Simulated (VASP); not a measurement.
Write the native input for VASP 6.6.1 that does the following.

```
Task                   : electric field gradients
Functional             : LDA
Potentials or basis    : VASP PAW LDA potentials, release 64 (Si)
Cutoff                 : 520 eV
k mesh                 : 11 × 10 × 6
Occupations            : gaussian, width 0.02 eV
Spin                   : no spin polarisation
Further INCAR settings : ALGO = Normal; EDIFF = 1e-08
```

The structure of Si lies in POSCAR:

```
Si
1.0
    0.0000000000      0.0000000000      2.4663543900
    2.6205428100      0.0000000000      0.0000000000
    0.0000000000      4.5389133000      0.0000000000
Si
2
Direct
    0.8650043700      0.0204068500      0.9092805900
    0.1349956300      0.4795931500      0.5907194100
```

This isn't the form of Si at room conditions, which is diamond.

The cell isn't the ideal one: all atoms moved at random, sigma 0.4 Å a component.

One way to write it, as run:

INCAR

```
SYSTEM = Si
PREC = Accurate
ENCUT = 520
EDIFF = 1E-8
ISMEAR = 0
SIGMA = 0.02
LREAL = .FALSE.
LASPH = .TRUE.
NELM = 80
ALGO = Normal
ISIF = 2
LWAVE = .FALSE.
LCHARG = .FALSE.
GGA = CA
LEFG = .TRUE.
```

KPOINTS

```
regular mesh
0
G
  11 10 6
  0 0 0
```

Potentials or basis: VASP PAW LDA potentials, release 64 (Si).

The run is started by

```sh
$ cat potpaw_LDA.64/Si/POTCAR > POTCAR
$ mpirun -np 1 vasp_std > vasp.out
```

It gave:

```json
{
  "Pressure": "37.6 GPa",
  "Largest force": "7.719 eV/Å",
  "Band gap on the k mesh": "none (metal or under the smearing width)"
}
```

Caveat: the pressure on the cell as given is tens of GPa; forces of over 1 eV/Å show positions far from the minimum, so gaps and moduli don't describe the material at rest.

Wall time 27 s on 1 thread of Intel(R) Xeon(R) 6975P-C (Granite Rapids) (shared host), peak memory 0.16 GiB.
